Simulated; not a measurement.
# Run on GdNi (Cmcm) — spin–orbit coupling, moments along [001]

Computed with DFT, PBE, PAW with the program's default frozen-core files, fully relativistic files with spin-orbit coupling.

Command: `dft run input.yaml --threads 2 --pin off --max-ram 6144MiB --backend cpu --events-out ev --progress --plain --runs-dir out`

```yaml
crystal:
  lattice:
    - [1.889, -5.1825, 0.0]
    - [1.889, 5.1825, 0.0]
    - [0.0, 0.0, 4.221]
  atoms:
    - { symbol: Gd, position: [0.86, 0.14, 0.25], spin: 7.0, spin_axis: [0.0, 0.0, 1.0] }
    - { symbol: Gd, position: [0.14, 0.86, 0.75], spin: 7.0, spin_axis: [0.0, 0.0, 1.0] }
    - { symbol: Ni, position: [0.572, 0.428, 0.25] }
    - { symbol: Ni, position: [0.428, 0.572, 0.75] }
magnetization:
  noncollinear: true
  spin_orbit: true
kpoints:
  mp_grid: { grid: [7, 7, 6] }
scf:
  occupations: { method: fermi_dirac, width: 0.1 }
  convergence: { dr2_threshold: 1.0e-09 }
  max_iter: 120
hamiltonian:
  xc: pbe
  pseudopotentials: { kind: paw_fr }
output:
  eigenvalues: false
  hubbard: { sites: [{ species: Gd, l: f }, { species: Ni, l: d }] }
  write_density: true
  write_potential: true
  elf: true
  volumetric_format: npy
```

The program prints:

```
settings of this run that can trade accuracy for cost: output.eigenvalues: false. Do not mix this run's numbers with those of runs without the same settings; the input reference describes each key
Gd: projections on atomic orbitals take those of the free atom [Kr 4d10] 4f7 5s2 5p6 5d1 6s2, of charge +0.00 (hamiltonian.pseudopotentials.projection_atoms); the dataset's partial waves leave at most 3.2e-4 of an orbital's norm unspanned inside its sphere
band count auto-derived: 96, from the close of a first SCF at 88 (N_el = 72.0; filled up to band 72; 88 by the electrons, moments and atoms)
Engine: dft
Pseudopotentials: kind: paw_fr
Pseudopotential: Gd, paw_fr, valence charge 18, recommended cutoff 420 eV (normal), Gd.paw#standard-fr
Pseudopotential: Ni, paw_fr, valence charge 18, recommended cutoff 420 eV (normal), Ni.paw#standard-fr
Functional definition: PBE
  parameter kappa = 0.804
  parameter beta = 0.06672455060314922
  exchange = pbe_x(kappa = kappa, mu = beta*pi^2/3)
  correlation = pbe_c(beta = beta)
Crystal: 4 atoms, lattice volume = 82.645 Å³
Basis set: ecut = 420 eV, 1637 PW (Γ)
Bands: 88, of which v1, the nominal top of the filled ones, is band 72 counted from 1 (71 counted from 0)
Symmetry: 4 space group operations + 4 with time reversal
Magnetic group: BNS 63.462 (UNI 560), of the structure as read, at distance tolerance 4.4e-5 Å
k-points: 64 of 294 (time reversal used)
Projection manifold: j_resolved (fully-relativistic pseudo-atomic orbitals)
Non-local potential: Gd, projectors of the file, l = 0: 3, l = 1: 4, l = 2: 4, l = 3: 6
Non-local potential: Ni, projectors of the file, l = 0: 3, l = 1: 4, l = 2: 6, l = 3: 2
PAW form: soft (Blöchl's): semilocal exchange-correlation on the pseudo side does not see the compensation charge
PAW one-centre angular grid: Gd, 590 points (default); XC on 64 Gauss nodes
PAW one-centre angular grid: Ni, 590 points (default); XC on 64 Gauss nodes
Initial density: superposition of atomic densities (chi_scale 0.1, normalization cell)
Starting moments: Σ|m| = 14 μB on 2 of 4 sites
Initial wavefunctions: pseudopotential atomic-orbital guess
Functional: x = pbe(κ = 0.804, μ = 0.2195149727645171), c = pbe(β = 0.06672455060314922)
SCF iter   1: F=—  HF=-30365.752659 eV  |F-HF|=—  |Δ(HF+E_count)|=         —  Δρ=4.43e-1  dr2=3.59e1  dr2_m=3.72e1  ethr=3.10e-3  |M|=1.48e1 ∫|m|=1.50e1 μB  |m|>n=0.0e0 m-floor=0.0e0 τ_xc=0.0e0 mc-row=0.0e0  β_m=1.00  ⟨swp⟩=6.2  Hψ=26739  notcnv=0
preconditioner: auto → Kerker (q_TF=auto, 2.666 Å⁻¹)  [metal: Δε(μ)=0.014 eV  Ē_g=8.181 eV  σ=0.100 eV  W_gap=0.03  n_scr=26 (ndim 8)  ℏωp=29.5 eV  f_vac=0.000  D(μ)=2.43/eV (n_scr^D=12)]
[...]
Harris-Foulkes:  -30366.478397 eV  (|F-HF|=5.93e-10)
Internal energy: -30366.362593 eV  (E = F + TS)
E sigma→0 (E₀):  -30366.420495 eV
Entropy (-TS):   -0.115804 eV (-28.951 meV/atom)
Fermi energy:    14.604469 eV
--- Per-component energies (eV) ---
  E_band       = -658.637920
  E_kinetic    = 1376.387794
  E_local      = -12521.930181  (includes V_loc(G=0)·N_el)
  E_nonlocal   = 1852.832833
  E_hartree    = 5314.598460
  E_xc         = -635.750037
  E_vxc        = -724.147590  (∫ρ·V_xc dr)
  E_paw        = -16184.247817  (= ΣΔE_a)
  E_vpaw       = -1270.980694  (= ΣTr[D̂ρ^β])
  E_aug_tail   = 0.001011  (compensation charges beyond the density's cutoff)
  E_ewald      = -9568.254655
  E_smearing   = -0.115804  (= −TS)
  E_closure    = 0.000000  (closes the sum)
  Σ components = -30366.478397   (vs F -30366.478397, Δ=0.00e0)
--- Occupation matrices: 4 shells (Löwdin-built; ε = 2.00e-2, provisional) ---
  Gd0 f_4F: site group C2v (mm2)
  Gd0 f_4F spinor Tr n = 7.1166  λ = 0.008 0.014 0.014 0.016 0.017 0.027 0.028 0.999 0.999 0.999 0.999 0.999 0.999 0.999  [7× z3 0.14 E1/2(1.00) | 7× x(x2-3y2) 0.14 E1/2(1.00)]
  Gd1 f_4F: site group C2v (mm2)
  Gd1 f_4F spinor Tr n = 7.1166  λ = 0.008 0.014 0.014 0.016 0.017 0.027 0.028 0.999 0.999 0.999 0.999 0.999 0.999 0.999  [7× z3 0.14 E1/2(1.00) | 7× x(x2-3y2) 0.14 E1/2(1.00)]
  Ni2 d_3D: site group C2v (mm2)
  Ni2 d_3D spinor Tr n = 8.9198  λ = 0.853 0.863 0.869 0.873 0.893 0.899 0.911 0.916 0.918 0.924  [4× yz 0.47 E1/2(1.00) | 6× xz 0.32 E1/2(1.00)]
  Ni3 d_3D: site group C2v (mm2)
  Ni3 d_3D spinor Tr n = 8.9198  λ = 0.853 0.863 0.869 0.873 0.893 0.899 0.911 0.916 0.918 0.924  [4× yz 0.47 E1/2(1.00) | 6× xz 0.32 E1/2(1.00)]
  Tr n, λ and their labels are of the run-group-symmetrised matrices; stabiliser: 8 of 16 elements of G0×{1,Θ} (closed), max defect 1.3e-15 at τ = 4.2e-3
settings of this run that can trade accuracy for cost: output.eigenvalues: false. Do not mix this run's numbers with those of runs without the same settings; the input reference describes each key
```

Site moments (μB): Gd1 (0.00, 0.00, 6.94); Gd2 (0.00, 0.00, 6.94); Ni3 (0.00, 0.00, -0.04); Ni4 (0.00, 0.00, -0.04). Cell moment 14.30 μB.

Without U a semilocal functional puts the f levels too near the Fermi level, which can change moments and the order of magnetic states; site and cell moments are spin moments. With open f shells a run can end in a state that isn't the lowest. None of this fixes the real material's magnetic order: only patterns that fit the cell were computed, without spin fluctuations and on one mesh and smearing, with a functional that can overstate moments.

It took 5.4 min on 2 threads of Arm Neoverse V1 (shared host), peak memory 1.3 GiB.
